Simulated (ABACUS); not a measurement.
CaGe2 under changes of volume

One of the cells (23.940 Å³/atom); the others are scaled copies at fixed shape and fractional positions:

```xyz
3
Lattice="1.9877 1.1476 5.2476 -1.9877 1.1476 5.2476 0.0000 -2.2952 5.2476" Properties=species:S:1:pos:R:3 pbc="T T T"
Ge    0.0000    0.0000    3.1718
Ge    0.0000    0.0000   12.5710
Ca    0.0000    0.0000    0.0000
```

The cell comes from a database or a generator and needn't be the stable form of this composition.

* Program: ABACUS 3.10.1
* Functional: PBE
* Potentials or basis: PseudoDojo NC SR 0.4.1 PBE standard
* Cutoff: 1361 eV
* Density cutoff: 5442 eV
* Basis: DZP LCAO (the cutoffs set its grid)
* k mesh: 8 × 8 × 8
* Occupations: fermi-dirac, width 0.05 eV
* Spin: no spin polarisation

| volume (Å³/atom) | energy over the lowest point (meV/atom) | pressure (GPa) | largest force (eV/Å) |
| --- | --- | --- | --- |
| 22.504 | 40.53 | 6.2 | 0.505 |
| 22.983 | 24.37 | 4.6 | 0.427 |
| 23.461 | ? | ? | ? |
| 23.940 | 5.02 | 1.9 | 0.290 |
| 24.419 | 0.97 | 0.8 | 0.225 |
| 24.898 | 0.00 | -0.2 | 0.159 |
| 25.377 | 1.91 | -1.1 | 0.100 |

Q: What does the run at 23.461 Å³/atom give?

A: Energy over the lowest point 12.67 meV/atom; pressure 3.2 GPa; largest force 0.357 eV/Å.

Worked out: A Birch-Murnaghan fit of order 3 (a polynomial in V^(-2/3)) to the other rows has its minimum at 24.81 Å³/atom with B0 = V·E''(V) = 50 GPa and B' = 5.0 at fixed shape and positions, which overstates the stiffness. It gives 12.71 meV/atom at 23.461 Å³/atom, against the run's 12.67, and -dE/dV = 3.2 GPa, against 3.2.

Energies are extrapolated to zero smearing.

Caveats: the atomic orbitals were generated for these runs and aren't a published set; the basis of atomic orbitals isn't converged, which shifts pressures, moduli and gaps.

Time and hardware: 7 timed runs behind this (PBE equation of state; inputs of 3 atoms) took 14 to 16 s of wall time each (median 14 s), on 4 MPI ranks of AMD EPYC 7B13 (Zen 3). Launch command: `OMP_NUM_THREADS=1 mpirun -np 4 abacus > log`. The hosts were shared, so the times are rough.
